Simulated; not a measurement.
Write the native input for the program that does the following.

| Property | Result |
| --- | --- |
| Task | relaxation of cell and atoms |
| Functional | r2SCAN |
| Potentials or basis | built-in PAW |
| Cutoff | 500 eV (not typed: the program's choice for these potentials) |
| k mesh | 11 × 11 × 11 |
| Occupations | fermi-dirac, width 0.05 eV |
| Spin | no spin polarisation |
| Target pressure | 10 GPa |
| Target pressure (GPa) | 10 |

The system is Li.

```
Li
1.0
    -1.75465    1.75465    1.75465
     1.75465   -1.75465    1.75465
     1.75465    1.75465   -1.75465
Li
1
Direct
  0.00000 0.00000 0.00000
```

These files were run (other wordings do the same):

input.yaml

```yaml
crystal:
  lattice:
    - [-1.75465, 1.75465, 1.75465]
    - [1.75465, -1.75465, 1.75465]
    - [1.75465, 1.75465, -1.75465]
  atoms:
    - { symbol: Li, position: [0.0, 0.0, 0.0] }
hamiltonian:
  xc: r2scan
  pseudopotentials: { kind: paw }
kpoints:
  mp_grid: { grid: [11, 11, 11] }
scf:
  occupations: { method: fermi_dirac, width: 0.05 }
output:
  forces: true
  stress: true
  eigenvalues: true
relax:
  f_tol: 0.01
  max_steps: 40
  cell: { stress_tol: 0.05, p_target: 10.0 }
```

Potentials or basis: built-in PAW.

Command:

```console
$ dft run input.yaml --threads 2 --pin off --max-ram 5632MiB --backend cpu --events-out ev --progress --plain --runs-dir out
```

It gave:

| Property | Result |
| --- | --- |
| Relaxed volume | 14.15 Å³/atom |
| Relaxed cell | a = 2.639 Å, b = 2.639 Å, c = 2.639 Å, α = 109.47°, β = 109.47°, γ = 109.47° |
| Space group after relaxing (to 0.05 Å) | Im-3m (No. 229) |
| Energy change on relaxing (the enthalpy is what falls) | +159.0 meV/atom |
| Ionic steps | 7 |
| Pressure after relaxing | 10.0 GPa |
| Band gap on the k mesh | none (metal or under the smearing width) |

Caveat: the volume moved by over 15 %; the plane-wave basis is chosen anew once the cell has moved, so the energies of steps on either side of that aren't comparable; the PAW data sets were made with another functional, which shifts forces and pressure a little.

Wall time 5.1 s on 2 threads of Arm Neoverse V1, on a shared host, peak memory 0.27 GiB.
